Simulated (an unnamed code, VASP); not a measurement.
## H4C in VASP and in the unnamed code

The input INCAR:

```
SYSTEM = H4C
PREC     = Accurate       ! precision mode
ENCUT    = 520            ! plane-wave cutoff, eV
EDIFF    = 1E-7           ! SCF threshold, eV
ISMEAR   = 0              ! smearing method
SIGMA    = 0.05           ! smearing width, eV
LREAL    = .FALSE.        ! projectors in reciprocal space
LASPH    = .TRUE.         ! aspherical terms in the spheres
NELM     = 60             ! most SCF steps
ALGO     = Normal         ! electronic algorithm
ISIF     = 2              ! what is computed and relaxed
LWAVE    = .FALSE.        ! write WAVECAR
LCHARG   = .FALSE.        ! write CHGCAR
GGA      = PS             ! functional
NBANDS   = 12             ! bands
```

Contents of KPOINTS:

```
Automatic mesh
0
G
  6 6 6
  0 0 0
```

File POSCAR:

```
H4C
1.0
   -2.4789246809      2.4789246809      2.4789246809
    2.4789246809     -2.4789246809      2.4789246809
    2.4789246809      2.4789246809     -2.4789246809
H C
4 1
Direct
    0.0000000000      0.0000000000      0.7463128700
    0.7463128700      0.0000000000      0.0000000000
    0.0000000000      0.7463128700      0.0000000000
    0.2536871300      0.2536871300      0.2536871300
   -0.0302550540     -0.0907651619     -0.0605101079
```

Input for the unnamed code:

```yaml
crystal:
  lattice:
    - [-2.4789246809, 2.4789246809, 2.4789246809]
    - [2.4789246809, -2.4789246809, 2.4789246809]
    - [2.4789246809, 2.4789246809, -2.4789246809]
  atoms:
    - { symbol: H, position: [0.0, 0.0, 0.74631287] }
    - { symbol: H, position: [0.74631287, 0.0, 0.0] }
    - { symbol: H, position: [0.0, 0.74631287, 0.0] }
    - { symbol: H, position: [0.25368713, 0.25368713, 0.25368713] }
    - { symbol: C, position: [-0.030255054, -0.0907651619, -0.0605101079] }
basis:
  ecutwfc: 420
kpoints:
  mp_grid: { grid: [6, 6, 6] }
hamiltonian:
  xc: pbesol
scf:
  occupations: { method: gaussian, width: 0.05 }
output:
  forces: true
  stress: true
  eigenvalues: true
```

Alike in both runs: task single point; functional PBEsol; k mesh 6 × 6 × 6; occupations gaussian, width 0.05 eV; no spin polarisation.

|  | VASP | unnamed code |
| --- | --- | --- |
| version | VASP 6.6.1 | unnamed code |
| potentials or method | VASP PAW PBE potentials, release 64 (H, C) | scalar-relativistic, plane waves, PAW |
| plane-wave cutoff (eV) | 520 | 420 |
| valence electrons in the cell | 8 | 8 |

```csv
,VASP,unnamed code,unnamed code less VASP
gap on the k mesh at the Fermi level (eV),5.31,5.31,-0.002
least direct gap on the mesh (eV),5.31,5.31,-0.002
pressure (GPa),6.3,6.4,+0.08
largest component of the traceless stress (GPa),19.59,19.54,-0.052
rms of the force components (eV/Å),6.812,6.805,-0.0067
```

Atom by atom the forces differ by 0.014 eV/Å (rms over components).

Caveats: the PAW data sets were made with another functional, which shifts forces and pressure a little (VASP). A k mesh can miss the band edges.
